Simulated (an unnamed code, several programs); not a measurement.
A 6-atom cell of RbSb2 (C2/m) from a materials database, relaxed with PBE in the unnamed code (plane waves, PAW): the symmetry is C2/m (No. 12, monoclinic); a = 14.174 Å, b = 4.246 Å, c = 8.739 Å, β = 104.0° in the conventional setting, 42.53 Å³ an atom. Rb has 9 Sb at 3.86–4.42 Å; Sb has 2 Sb at 2.87 Å and 5 Rb at 3.86–3.94 Å; Sb has 3 Sb at 2.87–2.88 Å and 4 Rb at 3.96–4.42 Å. The cell was then scaled with its shape and fractional coordinates held, which makes it stiffer than a relaxed compression. Spin-unpolarised throughout; all numbers are computed.

```
V (Å³/atom)  E (meV/atom)
     39.980         12.90
     42.532          0.00
     43.808          2.79
     45.084         10.51
```

Problem. Pass a cubic E = c₀ + c₁u + c₂u² + c₃u³, with u = V − 42.851 Å³, through these points.

Solution. c₀ = 0.18, c₁ = +1.138, c₂ = 1.726, c₃ = -0.0740 (meV and Å³).

Problem. Where is the minimum, and what bulk modulus follows?

Solution. dE/du = 0 at u = -0.323, so V₀ = 42.53 Å³. B = V₀ d²E/dV² = 42.53 × (2c₂ + 6c₃u) = 42.53 × 3.596 = 153 meV/Å³, and 1 meV/Å³ is 0.16022 GPa: 25 GPa. A third-order Birch-Murnaghan fit to all five points gives 42.52 Å³ and 24 GPa.

Problem. Predict the energy and the pressure at the withheld volume, 41.256 Å³.

Solution. With u = -1.595: E ≈ 3.06 meV and P = −dE/dV ≈ +0.79 GPa. The run gives 3.02 meV and, from its stress, +0.79 GPa.

Time and hardware: 5 of the runs behind this (PBE single point; inputs of 6 atoms) took 17 to 19 s of wall time each (median 17 s), on 2 threads of Arm Neoverse V1. Launch command: `dft run input.yaml --threads 2 --pin off --max-ram 3686MiB --backend cpu --events-out ev --progress --plain --runs-dir out`. The hosts were shared, so the times are rough. The unnamed code was a development build.
